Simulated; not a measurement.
A 16-atom cell of RuP₃ (P-1) from a materials database, relaxed with r2SCAN. The symmetry is P-1 (No. 2, triclinic); a = 5.895 Å, b = 5.952 Å, c = 8.117 Å, α = 68.7°, β = 70.3°, γ = 72.8° in the conventional setting, 15.30 Å³ an atom. Around P lie 1 P at 2.21 Å and 3 Ru at 2.37–2.42 Å; around P lie 3 P at 2.19–2.23 Å and 1 Ru at 2.29 Å; around P lie 3 P at 2.19–2.21 Å and 1 Ru at 2.40 Å; around P lie 1 P at 2.21 Å and 3 Ru at 2.35–2.42 Å; around P lie 2 P at 2.18–2.21 Å and 2 Ru at 2.38–2.41 Å; around P lie 2 P at 2.18–2.20 Å and 2 Ru at 2.36–2.38 Å; around Ru lie 6 P at 2.35–2.42 Å; around Ru lie 6 P at 2.29–2.42 Å.

```
P Ru
1.0
     5.89507    0.00032    0.00011
     1.76153    5.68587   -0.00002
     2.73997    2.24341    7.30409
P Ru
12 4
Direct
  0.82976 0.08137 0.31947
  0.17024 0.91863 0.68053
  0.19321 0.52867 0.44792
  0.80679 0.47133 0.55208
  0.33959 0.21852 0.65758
  0.66041 0.78148 0.34242
  0.67739 0.66194 0.76578
  0.32261 0.33806 0.23422
  0.68252 0.05191 0.94091
  0.31748 0.94809 0.05909
  0.15243 0.31677 0.91447
  0.84757 0.68323 0.08553
  0.27677 0.63359 0.95629
  0.72323 0.36641 0.04371
  0.22749 0.93015 0.37220
  0.77251 0.06985 0.62780
```

4 runs of the program on this cell differ in the functional (and in the settings that go with it). Levels are in eV from each run's valence top; v1 is the last filled band, c1 the first empty one.

Run A, mean stress 0.0 GPa (compression positive):

| point | v5 | v3 | v1 | c1 | c2 | c3 |
| --- | --- | --- | --- | --- | --- | --- |
| Γ | -1.12 | -0.73 | 0.00 | 1.34 | 1.78 | 2.42 |
| X | -0.85 | -0.67 | -0.06 | 1.44 | 1.69 | 2.30 |
| Y | -1.19 | -0.71 | -0.37 | 1.68 | 1.82 | 2.25 |

Run B, mean stress +1.9 GPa (compression positive):

| point | v5 | v3 | v1 | c1 | c2 | c3 |
| --- | --- | --- | --- | --- | --- | --- |
| Γ | -1.11 | -0.72 | 0.00 | 1.16 | 1.58 | 2.14 |
| X | -0.83 | -0.68 | -0.06 | 1.26 | 1.46 | 2.05 |
| Y | -1.18 | -0.69 | -0.37 | 1.46 | 1.59 | 1.99 |

Run C, mean stress -3.2 GPa (compression positive):

| point | v5 | v3 | v1 | c1 | c2 | c3 |
| --- | --- | --- | --- | --- | --- | --- |
| Γ | -1.09 | -0.74 | -0.03 | 2.76 | 3.20 | 3.88 |
| X | -0.88 | -0.63 | -0.10 | 2.85 | 3.11 | 3.80 |
| Y | -1.16 | -0.71 | -0.27 | 3.16 | 3.27 | 3.74 |

Run D, mean stress -3.1 GPa (compression positive):

| point | v5 | v3 | v1 | c1 | c2 | c3 |
| --- | --- | --- | --- | --- | --- | --- |
| Γ | -1.06 | -0.71 | -0.01 | 2.08 | 2.52 | 3.20 |
| X | -0.85 | -0.61 | -0.07 | 2.17 | 2.42 | 3.12 |
| Y | -1.13 | -0.68 | -0.26 | 2.47 | 2.58 | 3.05 |

Question: Match the runs to PBE, r2SCAN, HSE06, PBE0.

Answer: A is r2SCAN, B is PBE, C is PBE0, D is HSE06. In order of the gap: PBE 0.98, r2SCAN 1.18, HSE06 1.92, PBE0 2.59 eV. The stress vanishes for r2SCAN, which relaxed the cell.

(Simulation; spin polarisation is off.)

Spin-orbit coupling is left out.

The program warns that its thresholds are loose for a hybrid's stress.

The meshes of the hybrids are coarse, so their gaps aren't converged to the digits shown.

Wall times with 16 atoms in the input: r2SCAN single point, 21 s; PBE band structure, 21 s; PBE relaxation, 32 s; r2SCAN relaxation, 34 s; HSE06 single point, 2 min; PBE0 single point, 2.7 min. They ran on one NVIDIA H100 GPU, with 2 threads of AMD EPYC 7R13 (Zen 3). Each time covers all that its run computed. The hosts were shared, so the times are rough. The program was a development build.
